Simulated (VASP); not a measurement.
TaSe2:

```
CELL_PARAMETERS angstrom
3.47410 0.00000 0.00000
-1.73705 3.00866 0.00000
0.00000 0.00000 13.42059
ATOMIC_POSITIONS crystal
Ta 0.33333 0.66667 0.25000
Ta 0.66667 0.33333 0.75000
Se 0.33333 0.66667 0.87411
Se 0.66667 0.33333 0.12589
Se 0.66667 0.33333 0.37411
Se 0.33333 0.66667 0.62589
```

The cell is a database's computed one.

```yaml
Program: VASP 6.6.1
Task: relaxation of cell and atoms
Functional: PBE
Dispersion: D3(BJ)
Potentials_or_basis: VASP PAW PBE potentials, release 64 (Ta_pv, Se)
Cutoff: 600 eV
k_mesh: 9 × 9 × 2
Occupations: gaussian, width 0.03 eV
Spin: collinear spin, ferromagnetic start
Starting_moments: "[1.0, 1.0, 0.0, 0.0, 0.0, 0.0] μB"
```

At the start: pressure -2.1 GPa; volume 23.38 Å³/atom.

Q: How do energy, volume and symmetry change on relaxing?

A: Over 12 steps the energy falls by 15.8 meV/atom and the volume is 21.60 Å³/atom (-7.6 %); space group P6_3/mmc (No. 194, to 0.05 Å); moment 0.55 μB per cell.

Step by step:
```
step  energy change (eV)  largest force (eV/Å)  pressure (GPa)  volume (Å³)
   1              0.0000                0.1161           -2.07       140.28
   2             -0.0095                0.5788            2.33       134.23
   3             -0.0253                0.3686            0.30       136.85
   4             -0.0405                0.1200           -0.15       135.82
   5             -0.0408                0.0783           -0.21       135.64
   6             -0.0555                0.0787           -0.17       134.51
   7             -0.0880                0.0924            0.19       131.12
   8             -0.0583                0.0047            1.39       124.32
   9             -0.0926                0.1245            0.66       129.30
  10             -0.0679                0.4091           -2.45       130.66
  11             -0.0947                0.0098           -0.04       129.60
  12             -0.0947                0.0075           -0.03       129.60
```

Final structure:
```cif
data_structure
_symmetry_space_group_name_H-M 'P 1'
_symmetry_Int_Tables_number 1
_cell_length_a 3.4287
_cell_length_b 3.4287
_cell_length_c 12.7301
_cell_angle_alpha 90.000
_cell_angle_beta 90.000
_cell_angle_gamma 120.000
_cell_volume 129.60
loop_
_atom_site_label
_atom_site_type_symbol
_atom_site_fract_x
_atom_site_fract_y
_atom_site_fract_z
_atom_site_occupancy
Ta1 Ta 0.33333 0.66667 0.25000 1
Ta2 Ta 0.66667 0.33333 0.75000 1
Se1 Se 0.33333 0.66667 0.88206 1
Se2 Se 0.66667 0.33333 0.11794 1
Se3 Se 0.66667 0.33333 0.38206 1
Se4 Se 0.33333 0.66667 0.61794 1
```

The PBE+D3(BJ) cell relaxation behind this (6 atoms in its input) took 8.6 min of wall time on 2 MPI ranks of AMD EPYC 9R45 (Zen 5). Launch command: `mpirun -np 2 vasp_std > vasp.out`. The host was shared with other jobs, which can slow a run.
